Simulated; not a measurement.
**InTe: clusters**

This session works out what cutting a small cluster costs and what it does to the gap, starting from InTe.

Method: DFT PBE, scalar-relativistic, plane waves, PAW.

2 further runs of the same task are left out: 2 set aside as unsound or not needed.

## Step 1: The structure to begin with

Symmetry: Fm-3m, No. 225, cubic system. Conventional cell: a = 6.287 Å, b = 6.287 Å, c = 6.287 Å, α = 90.00°, β = 90.00°, γ = 90.00°. In (site symmetry m-3m) has 6 Te at 3.14 Å as nearest neighbours. Te (site symmetry m-3m) has 6 In at 3.14 Å as nearest neighbours.

As a file:

```
In Te
1.0
     0.00000    3.14338    3.14338
     3.14338    0.00000    3.14338
     3.14338    3.14338    0.00000
In Te
1 1
Direct
  0.00000 0.00000 0.00000
  0.50000 0.50000 0.50000
```

This cell was relaxed beforehand with the same method: volume 31.06 Å³/atom, gap on the mesh none (metal).

## Step 2: Next: the cluster of 10 host atoms, cut as a sphere about bond

The cluster is cut from the relaxed crystal and set in a periodic box with vacuum round it. Its excess energy counts from the bulk, -6289.1971 eV an atom.

The cell holds 5 In, 5 Te: a = 14.800 Å, b = 11.900 Å, c = 15.400 Å, α = 90.00°, β = 90.00°, γ = 90.00°.

## Step 3: Relaxation

Contents of input.yaml:

```yaml
crystal:
  lattice:
    - [14.8, 0.0, 0.0]
    - [0.0, 11.9, 0.0]
    - [0.0, 0.0, 15.4]
  atoms:
    - { symbol: In, position: [0.5, 0.3679252849, 0.5], spin: 0.4 }
    - { symbol: Te, position: [0.2876095797, 0.3679252849, 0.5], spin: 0.4 }
    - { symbol: Te, position: [0.7123904203, 0.3679252849, 0.5], spin: 0.4 }
    - { symbol: In, position: [0.5, 0.6320747151, 0.2958845311], spin: 0.4 }
    - { symbol: In, position: [0.5, 0.6320747151, 0.7041154689], spin: 0.4 }
    - { symbol: Te, position: [0.5, 0.3679252849, 0.2958845311], spin: 0.4 }
    - { symbol: Te, position: [0.5, 0.3679252849, 0.7041154689], spin: 0.4 }
    - { symbol: In, position: [0.2876095797, 0.6320747151, 0.5], spin: 0.4 }
    - { symbol: In, position: [0.7123904203, 0.6320747151, 0.5], spin: 0.4 }
    - { symbol: Te, position: [0.5, 0.6320747151, 0.5], spin: 0.4 }
basis:
  ecutwfc: 420
kpoints:
  mp_grid: { grid: [1, 1, 1] }
hamiltonian:
  xc: pbe
scf:
  occupations: { method: gaussian, width: 0.05 }
output:
  forces: true
  eigenvalues: true
  populations: true
  write_density: true
  write_potential: true
  elf: true
  volumetric_format: npy
magnetization:
  spin_polarized: true
relax:
  adjacent_minimum: "off"
  f_tol: 0.03
  max_steps: 40
```

Run with:

```
dft run input.yaml --threads 4 --pin off --max-ram 11264MiB --backend cpu --events-out ev --progress --plain --runs-dir out
```

The program printed:

```text
Warning: RAYON_NUM_THREADS=4 ignored (pool sized by the plan → 4); use --threads N
Engine: dft, x86_64-unknown-linux-gnu
Pseudopotentials: kind: paw
Pseudopotential: In, paw, valence charge 13, recommended cutoff 420 eV (normal), In.paw
Pseudopotential: Te, paw, valence charge 16, recommended cutoff 420 eV (normal), Te.paw
Functional definition: PBE
  parameter kappa = 0.804
  parameter beta = 0.06672455060314922
  exchange = pbe_x(kappa = kappa, mu = beta*pi^2/3)
  correlation = pbe_c(beta = beta)
Crystal: 10 atoms, lattice volume = 2712.248 Å³
Basis set: ecut = 420 eV, 53069 PW (Γ), exchange–correlation on 200×160×216 points (8 copies of the dense FFT grid, shifted against one another)
Bands: 90, of which v1, the nominal top of the filled ones, is band 73 counted from 1 (72 counted from 0)
Symmetry: 4 space group operations
Space group: Pmm2 (ITA 25), of the structure as read, at distance tolerance 1.4e-4 Å
Magnetic group: BNS 25.57 (UNI 155), of the structure as read, at distance tolerance 1.4e-4 Å
k-points: 1
Non-local potential: In, projectors of the file, l = 0: 2, l = 1: 2, l = 2: 2, l = 3: 2
Non-local potential: Te, projectors of the file, l = 0: 2, l = 1: 2, l = 2: 2, l = 3: 2
PAW form: soft (Blöchl's): semilocal exchange-correlation on the pseudo side does not see the compensation charge
PAW one-centre angular grid: In, 590 points (default); XC on 64 Gauss nodes
PAW one-centre angular grid: Te, 590 points (default); XC on 64 Gauss nodes
Initial density: superposition of atomic densities (neutral atoms: chi_scale 0, normalization atom)
Starting moments: Σ|m| = 4 μB on 10 of 10 sites
Initial wavefunctions: pseudopotential atomic-orbital guess
Functional: x = pbe(κ = 0.804, μ = 0.2195149727645171), c = pbe(β = 0.06672455060314922)
SCF iter   1: F=—  HF=-62886.280136 eV  |F-HF|=—  |Δ(HF+E_count)|=         —  Δρ=7.37e-3 (↑7.37e-3 ↓7.37e-3)  dr2=1.13e1  dr2_m=9.23e-1  M=1.900 μB ∫|m|=1.910 μB  β_m=0.30  ethr=3.10e-3  ⟨swp⟩=6.5  Hψ=704  notcnv=0  defer=2
preconditioner: auto → Resta (q_TF=auto, 1.675 Å⁻¹)  ε∞=1.3  [insulator: Δε(μ)=0.106 eV  Ē_g=11.909 eV  σ=0.050 eV  W_gap=0.55  n_scr=212 (ndim 8)  ℏωp=6.9 eV  f_vac=0.760  D(μ)=30.53/eV (n_scr^D=144)  ε∞_Penn≈1.3  vacuum switching on, ρ_ref=1.0e-2 e/Å³]
spin=Collinear: Resta preconditioning applied to the charge; magnetization (m = ρ↑ − ρ↓) channel mixes plain (no charge-response kernel on spin).
SCF iter   2: F=—  HF=-62885.632193 eV  |F-HF|=—  |Δ(HF+E_count)|=   6.48e-1  Δρ=5.73e-3 (↑5.36e-3 ↓5.73e-3)  dr2=4.66e0  dr2_m=4.91e-1  M=0.999 μB ∫|m|=1.031 μB  β_m=0.30  ethr=3.10e-3  ⟨swp⟩=3.0  Hψ=268  notcnv=0  defer=18
SCF iter   3: F=—  HF=-62884.805096 eV  |F-HF|=—  |Δ(HF+E_count)|=   8.27e-1  Δρ=3.66e-3 (↑3.66e-3 ↓3.60e-3)  dr2=6.26e-1  dr2_m=2.39e-1  M=0.999 μB ∫|m|=1.015 μB  β_m=0.30  ethr=3.10e-3  ⟨swp⟩=3.0  Hψ=234  notcnv=0  defer=18
SCF iter   4: F=—  HF=-62884.768173 eV  |F-HF|=—  |Δ(HF+E_count)|=   3.69e-2  Δρ=2.67e-3 (↑2.34e-3 ↓2.67e-3)  dr2=3.82e-1  dr2_m=1.29e-1  M=0.990 μB ∫|m|=1.026 μB  β_m=0.30  ethr=4.32e-4  ⟨swp⟩=3.0  Hψ=226  notcnv=0  defer=18
SCF iter   5: F=—  HF=-62884.836853 eV  |F-HF|=—  |Δ(HF+E_count)|=   6.87e-2  Δρ=2.37e-3 (↑1.76e-3 ↓2.37e-3)  dr2=8.29e-1  dr2_m=6.78e-2  M=0.990 μB ∫|m|=1.027 μB  β_m=0.30  ethr=2.64e-4  ⟨swp⟩=3.5  Hψ=251  notcnv=0  defer=18
SCF iter   6: F=—  HF=-62884.762942 eV  |F-HF|=—  |Δ(HF+E_count)|=   7.39e-2  Δρ=1.34e-3 (↑1.19e-3 ↓1.34e-3)  dr2=1.48e-1  dr2_m=3.35e-2  M=0.997 μB ∫|m|=1.037 μB  β_m=0.30  ethr=2.64e-4  ⟨swp⟩=3.0  Hψ=226  notcnv=0  defer=18
SCF iter   7: F=—  HF=-62884.770058 eV  |F-HF|=—  |Δ(HF+E_count)|=   7.12e-3  Δρ=1.16e-3 (↑8.04e-4 ↓1.16e-3)  dr2=7.54e-2  dr2_m=2.05e-2  M=1.006 μB ∫|m|=1.057 μB  β_m=0.30  ethr=1.02e-4  ⟨swp⟩=2.0  Hψ=196  notcnv=0  defer=18
Mixer restart at iter 7: flushing history
spin-set hold released at iteration 7 (site moments contracting): the magnetisation degrees of freedom join the quasi-Newton model from the next iteration; the mixer history was flushed
SCF iter   8: F=—  HF=-62884.781763 eV  |F-HF|=—  |Δ(HF+E_count)|=   1.17e-2  Δρ=9.59e-4 (↑6.61e-4 ↓9.59e-4)  dr2=1.92e-1  dr2_m=9.80e-3  M=1.000 μB ∫|m|=1.051 μB  β_m=0.24  ethr=5.20e-5  ⟨swp⟩=2.0  Hψ=204  notcnv=0  defer=18
SCF iter   9: F=—  HF=-62884.773032 eV  |F-HF|=—  |Δ(HF+E_count)|=   8.73e-3  Δρ=7.95e-4 (↑5.64e-4 ↓7.95e-4)  dr2=7.40e-2  dr2_m=8.91e-3  M=1.000 μB ∫|m|=1.056 μB  β_m=0.21  ethr=5.20e-5  ⟨swp⟩=1.5  Hψ=198  notcnv=0  defer=18
SCF iter  10: F=—  HF=-62884.771805 eV  |F-HF|=—  |Δ(HF+E_count)|=   1.23e-3  Δρ=5.70e-4 (↑4.05e-4 ↓5.70e-4)  dr2=9.45e-3  dr2_m=5.43e-3  M=1.001 μB ∫|m|=1.061 μB  β_m=0.10  ethr=5.11e-5  ⟨swp⟩=1.0  Hψ=162  notcnv=0  defer=18
SCF iter  11: F=—  HF=-62884.773069 eV  |F-HF|=—  |Δ(HF+E_count)|=   1.26e-3  Δρ=3.68e-4 (↑2.86e-4 ↓3.68e-4)  dr2=1.57e-3  dr2_m=2.52e-3  M=1.000 μB ∫|m|=1.064 μB  β_m=0.24  ethr=6.52e-6  ⟨swp⟩=2.0  Hψ=188  notcnv=0  defer=18
SCF iter  12: F=—  HF=-62884.775623 eV  |F-HF|=—  |Δ(HF+E_count)|=   2.55e-3  Δρ=9.56e-5 (↑7.02e-5 ↓9.56e-5)  dr2=8.68e-5  dr2_m=1.62e-4  M=1.000 μB ∫|m|=1.075 μB  β_m=0.39  ethr=1.08e-6  ⟨swp⟩=2.5  Hψ=352  notcnv=0  defer=18
SCF iter  13: F=—  HF=-62884.775986 eV  |F-HF|=—  |Δ(HF+E_count)|=   3.63e-4  Δρ=6.66e-5 (↑3.28e-5 ↓6.66e-5)  dr2=1.43e-4  dr2_m=5.70e-5  M=1.000 μB ∫|m|=1.079 μB  β_m=0.60  ethr=5.99e-8  ⟨swp⟩=3.0  Hψ=330  notcnv=0  defer=18
SCF iter  14: F=—  HF=-62884.776107 eV  |F-HF|=—  |Δ(HF+E_count)|=   1.22e-4  Δρ=2.67e-5 (↑1.11e-5 ↓2.67e-5)  dr2=3.87e-5  dr2_m=7.89e-6  M=1.000 μB ∫|m|=1.082 μB  β_m=0.59  ethr=5.99e-8  ⟨swp⟩=2.5  Hψ=328  notcnv=0  defer=18
SCF iter  15: F=—  HF=-62884.776119 eV  |F-HF|=—  |Δ(HF+E_count)|=   1.14e-5  Δρ=7.67e-6 (↑4.42e-6 ↓7.67e-6)  dr2=4.32e-6  dr2_m=7.38e-7  M=1.000 μB ∫|m|=1.082 μB  β_m=0.60  ethr=1.55e-8  ⟨swp⟩=24.5  Hψ=1783  notcnv=0
SCF iter  16: F=—  HF=-62884.776120 eV  |F-HF|=—  |Δ(HF+E_count)|=   8.62e-7  Δρ=4.47e-6 (↑2.79e-6 ↓4.47e-6)  dr2=9.82e-7  dr2_m=2.83e-7  M=1.000 μB ∫|m|=1.082 μB  β_m=0.63  ethr=2.98e-9  ⟨swp⟩=12.5  Hψ=1336  notcnv=0
SCF iter  17: F=—  HF=-62884.776120 eV  |F-HF|=—  |Δ(HF+E_count)|=   5.64e-7  Δρ=2.24e-6 (↑1.40e-6 ↓2.24e-6)  dr2=3.40e-7  dr2_m=6.93e-8  M=1.000 μB ∫|m|=1.082 μB  β_m=0.69  ethr=6.77e-10  ⟨swp⟩=11.5  Hψ=1211  notcnv=0
SCF iter  18: F=-62884.776120 eV  HF=-62884.776120 eV  |F-HF|=6.21e-7  |Δ(HF+E_count)|=   1.85e-7  Δρ=1.85e-6 (↑4.44e-7 ↓1.85e-6)  dr2=7.22e-7  dr2_m=2.10e-8  M=1.000 μB ∫|m|=1.082 μB  ethr=2.34e-10  ⟨swp⟩=11.5  Hψ=1158  notcnv=0
SCF 1 converged in 18 iterations: F = -62884.776120 eV  dr2 = 7.22e-7
relax step   1: F+E_penalty+E_count = -62884.77611970 eV  Δ(F+E_penalty+E_count) = +0.000e0 eV  max|allowed force component| = 1.005e0 eV/Å  Δτ_max = 0.0000 Å  (18 SCF iters, dr2 threshold 2.25e-5 eV, accepted)
Initial density: handed on by an earlier stage of this run
Starting moments: Σ|m| = 4 μB on 10 of 10 sites; this step starts from the density that it was given
Initial wavefunctions: those handed on with the density
iter 1 solved again at ethr=7.76e-5 eV; its pass at ethr=3.10e-3 eV (dr2=1.13e-1 eV) is discarded
SCF iter   1: F=—  HF=-62885.497237 eV  |F-HF|=—  |Δ(HF+E_count)|=         —  Δρ=1.99e-3 (↑1.76e-3 ↓1.99e-3)  dr2=1.23e-1  dr2_m=7.13e-2  M=0.994 μB ∫|m|=1.056 μB  β_m=0.30  ethr=7.76e-5  ⟨swp⟩=2.0  Hψ=702  notcnv=0  defer=16
preconditioner: auto → none  [metal: Δε(μ)=0.016 eV  Ē_g=12.105 eV  σ=0.050 eV  W_gap=0.18  n_scr=212 (ndim 8)  ℏωp=6.9 eV  f_vac=0.783  D(μ)=22.25/eV (n_scr^D=84)]
SCF iter   2: F=—  HF=-62885.506003 eV  |F-HF|=—  |Δ(HF+E_count)|=   8.77e-3  Δρ=1.34e-3 (↑1.29e-3 ↓1.34e-3)  dr2=6.89e-2  dr2_m=3.62e-2  M=1.000 μB ∫|m|=1.072 μB  β_m=0.33  ethr=7.76e-5  ⟨swp⟩=2.0  Hψ=244  notcnv=0  defer=16
preconditioner: auto → Resta (q_TF=auto, 1.675 Å⁻¹)  ε∞=1.3  [insulator: Δε(μ)=0.072 eV  Ē_g=12.071 eV  σ=0.050 eV  W_gap=0.69  n_scr=212 (ndim 8)  ℏωp=6.9 eV  f_vac=0.783  D(μ)=13.51/eV (n_scr^D=38)  ε∞_Penn≈1.3  vacuum switching on, ρ_ref=1.1e-2 e/Å³]
spin=Collinear: Resta preconditioning applied to the charge; magnetization (m = ρ↑ − ρ↓) channel mixes plain (no charge-response kernel on spin).
SCF iter   3: F=—  HF=-62885.518096 eV  |F-HF|=—  |Δ(HF+E_count)|=   1.21e-2  Δρ=1.23e-3 (↑8.99e-4 ↓1.23e-3)  dr2=9.26e-2  dr2_m=2.18e-2  M=0.997 μB ∫|m|=1.059 μB  β_m=0.30  ethr=4.75e-5  ⟨swp⟩=2.0  Hψ=206  notcnv=0  defer=16
SCF iter   4: F=—  HF=-62885.520308 eV  |F-HF|=—  |Δ(HF+E_count)|=   2.21e-3  Δρ=4.13e-4 (↑3.80e-4 ↓4.13e-4)  dr2=3.15e-3  dr2_m=3.45e-3  M=1.000 μB ∫|m|=1.068 μB  β_m=0.34  ethr=4.75e-5  ⟨swp⟩=2.0  Hψ=191  notcnv=0  defer=16
SCF iter   5: F=—  HF=-62885.522552 eV  |F-HF|=—  |Δ(HF+E_count)|=   2.24e-3  Δρ=1.36e-4 (↑9.59e-5 ↓1.36e-4)  dr2=6.27e-4  dr2_m=2.75e-4  M=1.000 μB ∫|m|=1.070 μB  β_m=0.39  ethr=2.17e-6  ⟨swp⟩=2.0  Hψ=254  notcnv=0  defer=18
SCF iter   6: F=—  HF=-62885.522909 eV  |F-HF|=—  |Δ(HF+E_count)|=   3.57e-4  Δρ=1.22e-4 (↑4.83e-5 ↓1.22e-4)  dr2=2.90e-3  dr2_m=9.48e-5  M=1.000 μB ∫|m|=1.071 μB  β_m=0.28  ethr=4.32e-7  ⟨swp⟩=2.0  Hψ=232  notcnv=0  defer=18  recentre
SCF iter   7: F=—  HF=-62885.522713 eV  |F-HF|=—  |Δ(HF+E_count)|=   1.96e-4  Δρ=5.46e-5 (↑2.76e-5 ↓5.46e-5)  dr2=1.16e-4  dr2_m=3.35e-5  M=1.000 μB ∫|m|=1.071 μB  β_m=0.40  ethr=4.32e-7  ⟨swp⟩=2.0  Hψ=187  notcnv=0  defer=18
iter 8 did not close the SCF: its close was put off for a magnetic moment that had not settled (scf_convergence_deferred on its scf_iter line)
SCF iter   8: F=-62885.522749 eV  HF=-62885.522753 eV  |F-HF|=4.22e-6  |Δ(HF+E_count)|=   4.01e-5  Δρ=3.19e-5 (↑1.18e-5 ↓3.19e-5)  dr2=3.83e-5  dr2_m=1.12e-5  M=1.000 μB ∫|m|=1.071 μB  β_m=0.60  ethr=4.35e-8  ⟨swp⟩=19.5  Hψ=1634  notcnv=0
iter 9 did not close the SCF: its close was put off for a magnetic moment that had not settled (scf_convergence_deferred on its scf_iter line)
SCF iter   9: F=-62885.522762 eV  HF=-62885.522772 eV  |F-HF|=9.62e-6  |Δ(HF+E_count)|=   1.91e-5  Δρ=1.86e-5 (↑4.66e-6 ↓1.86e-5)  dr2=2.07e-5  dr2_m=3.20e-6  M=1.000 μB ∫|m|=1.072 μB  β_m=0.70  ethr=2.64e-8  ⟨swp⟩=11.5  Hψ=1379  notcnv=0
iter 10 did not close the SCF: its close was put off for a magnetic moment that had not settled (scf_convergence_deferred on its scf_iter line)
SCF iter  10: F=-62885.522773 eV  HF=-62885.522775 eV  |F-HF|=1.84e-6  |Δ(HF+E_count)|=   3.11e-6  Δρ=5.65e-6 (↑1.85e-6 ↓5.65e-6)  dr2=2.86e-6  dr2_m=2.77e-7  M=1.000 μB ∫|m|=1.072 μB  β_m=0.70  ethr=1.43e-8  ⟨swp⟩=11.0  Hψ=1298  notcnv=0
SCF iter  11: F=-62885.522775 eV  HF=-62885.522775 eV  |F-HF|=2.79e-7  |Δ(HF+E_count)|=   2.32e-8  Δρ=2.64e-6 (↑7.19e-7 ↓2.64e-6)  dr2=4.93e-7  dr2_m=5.89e-8  M=1.000 μB ∫|m|=1.072 μB  ethr=1.97e-9  ⟨swp⟩=9.0  Hψ=1153  notcnv=0
SCF 2 converged in 11 iterations: F = -62885.522775 eV  dr2 = 4.93e-7
relax step   2: F+E_penalty+E_count = -62885.52277476 eV  Δ(F+E_penalty+E_count) = -7.467e-1 eV  max|allowed force component| = 5.389e-1 eV/Å  Δτ_max = 0.1951 Å  (11 SCF iters, dr2 threshold 6.31e-5 eV, accepted)
SCF iter   1: F=—  HF=-62885.834463 eV  |F-HF|=—  |Δ(HF+E_count)|=         —  Δρ=2.97e-3 (↑2.02e-3 ↓2.97e-3)  dr2=4.52e-1  dr2_m=1.11e-1  M=0.928 μB ∫|m|=1.018 μB  β_m=0.30  ethr=1.14e-3  ⟨swp⟩=6.0  Hψ=569  notcnv=0  defer=8
preconditioner: auto → Resta (q_TF=auto, 1.675 Å⁻¹)  ε∞=1.3  [insulator: Δε(μ)=0.127 eV  Ē_g=12.219 eV  σ=0.050 eV  W_gap=0.93  n_scr=212 (ndim 8)  ℏωp=6.9 eV  f_vac=0.788  D(μ)=4.49/eV (n_scr^D=6)  ε∞_Penn≈1.3  vacuum switching on, ρ_ref=1.1e-2 e/Å³]
spin=Collinear: Resta preconditioning applied to the charge; magnetization (m = ρ↑ − ρ↓) channel mixes plain (no charge-response kernel on spin).
SCF iter   2: F=—  HF=-62885.787417 eV  |F-HF|=—  |Δ(HF+E_count)|=   4.70e-2  Δρ=1.83e-3 (↑1.52e-3 ↓1.83e-3)  dr2=6.52e-2  dr2_m=5.49e-2  M=1.000 μB ∫|m|=1.061 μB  β_m=0.35  ethr=3.12e-4  ⟨swp⟩=3.0  Hψ=254  notcnv=0  defer=20
SCF iter   3: F=—  HF=-62885.806532 eV  |F-HF|=—  |Δ(HF+E_count)|=   1.91e-2  Δρ=1.34e-3 (↑9.85e-4 ↓1.34e-3)  dr2=3.75e-2  dr2_m=2.70e-2  M=1.000 μB ∫|m|=1.081 μB  β_m=0.55  ethr=4.50e-5  ⟨swp⟩=2.0  Hψ=208  notcnv=0  defer=20
SCF iter   4: F=—  HF=-62885.829540 eV  |F-HF|=—  |Δ(HF+E_count)|=   2.30e-2  Δρ=2.16e-4 (↑1.86e-4 ↓2.16e-4)  dr2=1.32e-2  dr2_m=3.02e-4  M=0.999 μB ∫|m|=1.090 μB  β_m=0.48  ethr=2.59e-5  ⟨swp⟩=2.5  Hψ=277  notcnv=0  defer=20
SCF iter   5: F=—  HF=-62885.827718 eV  |F-HF|=—  |Δ(HF+E_count)|=   1.82e-3  Δρ=1.05e-4 (↑1.05e-4 ↓8.42e-5)  dr2=2.32e-4  dr2_m=2.01e-4  M=1.000 μB ∫|m|=1.107 μB  β_m=0.52  ethr=9.11e-6  ⟨swp⟩=2.0  Hψ=215  notcnv=0  defer=20
SCF iter   6: F=—  HF=-62885.828109 eV  |F-HF|=—  |Δ(HF+E_count)|=   3.91e-4  Δρ=7.06e-5 (↑4.48e-5 ↓7.06e-5)  dr2=1.65e-4  dr2_m=7.74e-5  M=1.000 μB ∫|m|=1.115 μB  β_m=0.54  ethr=1.60e-7  ⟨swp⟩=2.5  Hψ=303  notcnv=0  defer=20
```

(Continued in part 2 of 2.)
